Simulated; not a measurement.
## An input for H4PbI3N

```yaml
crystal:
  lattice:
    - [10.3029, 0.0, 0.0]
    - [0.0, 4.7411, 0.0]
    - [0.0, 0.0, 17.288]
  atoms:
    - { symbol: H, position: [1.0290295567, 0.75, 0.7182020706] }
    - { symbol: H, position: [0.4709704433, 0.25, 0.2182020706] }
    - { symbol: H, position: [0.5290295567, 0.75, 0.7817979294] }
    - { symbol: H, position: [-0.0290295567, 0.25, 0.2817979294] }
    - { symbol: H, position: [0.9883541016, 0.75, 0.6236216425] }
    - { symbol: H, position: [0.5116458984, 0.25, 0.1236216425] }
    - { symbol: H, position: [0.4883541016, 0.75, 0.8763783575] }
    - { symbol: H, position: [0.0116458984, 0.25, 0.3763783575] }
    - { symbol: H, position: [0.894883245, 0.9264467816, 0.6906507432] }
    - { symbol: H, position: [0.605116755, 0.0735532184, 0.1906507432] }
    - { symbol: H, position: [0.394883245, 0.5735532184, 0.8093492568] }
    - { symbol: H, position: [0.105116755, 0.4264467816, 0.3093492568] }
    - { symbol: H, position: [0.105116755, 0.0735532184, 0.3093492568] }
    - { symbol: H, position: [0.394883245, 0.9264467816, 0.8093492568] }
    - { symbol: H, position: [0.605116755, 0.4264467816, 0.1906507432] }
    - { symbol: H, position: [0.894883245, 0.5735532184, 0.6906507432] }
    - { symbol: Pb, position: [0.6601790212, 0.75, 0.4344968892] }
    - { symbol: Pb, position: [0.8398209788, 0.25, 0.9344968892] }
    - { symbol: Pb, position: [0.1601790212, 0.75, 0.0655031108] }
    - { symbol: Pb, position: [0.3398209788, 0.25, 0.5655031108] }
    - { symbol: I, position: [0.4574142239, 0.25, 0.388659046] }
    - { symbol: I, position: [0.0425857761, 0.75, 0.888659046] }
    - { symbol: I, position: [0.9574142239, 0.25, 0.111340954] }
    - { symbol: I, position: [0.5425857761, 0.75, 0.611340954] }
    - { symbol: I, position: [0.7695579338, 0.75, 0.2648571278] }
    - { symbol: I, position: [0.7304420662, 0.25, 0.7648571278] }
    - { symbol: I, position: [0.2695579338, 0.75, 0.2351428722] }
    - { symbol: I, position: [0.2304420662, 0.25, 0.7351428722] }
    - { symbol: I, position: [0.8472419381, 0.25, 0.4947546808] }
    - { symbol: I, position: [0.6527580619, 0.75, -0.0052453192] }
    - { symbol: I, position: [0.3472419381, 0.25, 1.0052453192] }
    - { symbol: I, position: [0.1527580619, 0.75, 0.5052453192] }
    - { symbol: "N", position: [0.952149623, 0.75, 0.6798060242] }
    - { symbol: "N", position: [0.547850377, 0.25, 0.1798060242] }
    - { symbol: "N", position: [0.452149623, 0.75, 0.8201939758] }
    - { symbol: "N", position: [0.047850377, 0.25, 0.3201939758] }
kpoints:
  mp_grid: { grid: [3, 6, 2] }
scf:
  occupations: { method: fermi_dirac, width: 0.02 }
hamiltonian:
  xc: pbe
  pseudopotentials: { kind: nc, accuracy: standard }
output:
  forces: true
  stress: true
  populations: true
  efg:
    quadrupole_moments_barn: { H: 0.00285783, I: -0.68822, "N": 0.02044 }
    contact_densities: true
total_charge: -1
accuracy: low
```

```sh
dft run input.yaml --threads 4 --pin off --max-ram 8192MiB --backend cpu --events-out ev --progress --plain --runs-dir out
```

Question: Does this calculation finish, and if not, why?

Answer: The program refused the input. The program says:

```
Error: output.efg without hamiltonian.pseudopotentials.kind: paw|paw_fr|all_electron or hamiltonian.pseudopotentials.kind: all_electron — the all-electron EFG reconstruction needs the PAW one-centre densities; drop the efg request, or set kind: paw (paw_fr under spin-orbit coupling) (under a functional that reads the kinetic-energy density, kind: paw is refused in some combinations and carries risks of its own in the rest: see hamiltonian.xc for the refusals and hamiltonian.pseudopotentials.kind for the risks, both in the input reference; kind: paw is refused beside gw.static_remainder)
```

Against a sound input the change was `total_charge`: not typed → -1; `hamiltonian.pseudopotentials`: {kind: paw} → {kind: nc, accuracy: standard}; `accuracy`: not typed → low. The message points to `hamiltonian.pseudopotentials`.

With the sound settings the run converges and gives V_zz (10²¹ V/m²) H1 3.02 (η 0.01), H5 2.79 (η 0.00), H9 2.80 (η 0.01), Pb 4.50 (η 0.84), I21 -2.83 (η 0.40), I25 17.45 (η 0.61), among others; a site carries the number of its first atom in the input. These hold for the positions as typed, which a relaxation reached. Spin–orbit coupling is left out, which by the program's warning shifts gradients at and beside heavy atoms such as Pb by some per cent, and by up to a factor of two. The lattice is static: at room temperature ammonium may turn and average the couplings of its hydrogen. The database positions were far from equilibrium, so the relaxed structure may not be the compound's real one.
